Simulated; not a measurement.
**Calculated ¹¹⁵In nuclear quadrupole resonance for In3GaN4**

Cell: a Materials Project structure (computed, not necessarily an observed phase), taken as it stands.

```
In Ga N
1.0
     6.97147    0.00000    0.00000
    -3.48573    6.03747    0.00000
     0.00000    0.00000    5.66810
In Ga N
6 2 8
Direct
  0.16961 0.83039 0.49908
  0.66078 0.83039 0.49908
  0.16961 0.33922 0.49908
  0.83039 0.66078 0.99908
  0.33922 0.16961 0.99908
  0.83039 0.16961 0.99908
  0.66667 0.33333 0.49938
  0.33333 0.66667 0.99938
  0.17696 0.82304 0.88577
  0.64608 0.82304 0.88577
  0.17696 0.35392 0.88577
  0.66667 0.33333 0.84607
  0.33333 0.66667 0.34607
  0.82304 0.64608 0.38577
  0.35392 0.17696 0.38577
  0.82304 0.17696 0.38577
```

Atom numbers follow the list; atoms alike are taken as one site, whose name carries the number of the first.

Method: Kohn–Sham DFT, PBE, plane waves and PAW (field gradients read without the response of the frozen cores, which leaves them typically 4 to 6 % off), scalar-relativistic, 420 eV cutoff, Γ-centred 6×6×6 k-points, Fermi–Dirac smearing 0.05 eV.

¹¹⁵In: I = 9/2, Q = 772.0 mb (year-2017 value). Static lattice, zero field.

Question: The simulated lines lie at 3.47, 4.64, 7.24, 8.11, 9.72 MHz. What are |C_Q|, η and |V_zz| at In?

Answer: For I = 9/2 and η = 0 the lines are |C_Q|/24 times 1, 2, 3 and 4; η shifts the lowest up most. At large η the states mix, and weaker lines appear at sums of the main ones; lines under 5 % of the strongest are left out. Here |C_Q| = 58.6 MHz, η = 0.24 and |V_zz| = 3.14 × 10²¹ V/m². The calculation gives V_zz positive; the lines don't show the sign. The site has 4 N at 2.16–2.19 Å.

With no gap above 0.1 eV, as in a metal, the gradients can converge slowly in k. Without spin–orbit coupling (the program notes it for In) the gradients can shift by some per cent, and by up to a factor of two, as the program warns. Semilocal functionals make gaps too small and can close them, so the real compound need not be a metal.

Time and hardware: the run behind this (16 atoms in its input) needed 21 s (wall time) on one thread of AMD EPYC 9R45 (Zen 5), with a peak memory of 0.78 GiB. The command was `dft run input.yaml --threads 1 --pin off --max-ram 3072MiB --backend cpu --events-out ev --progress --plain --runs-dir out`. The host was shared, and the program was a development build.
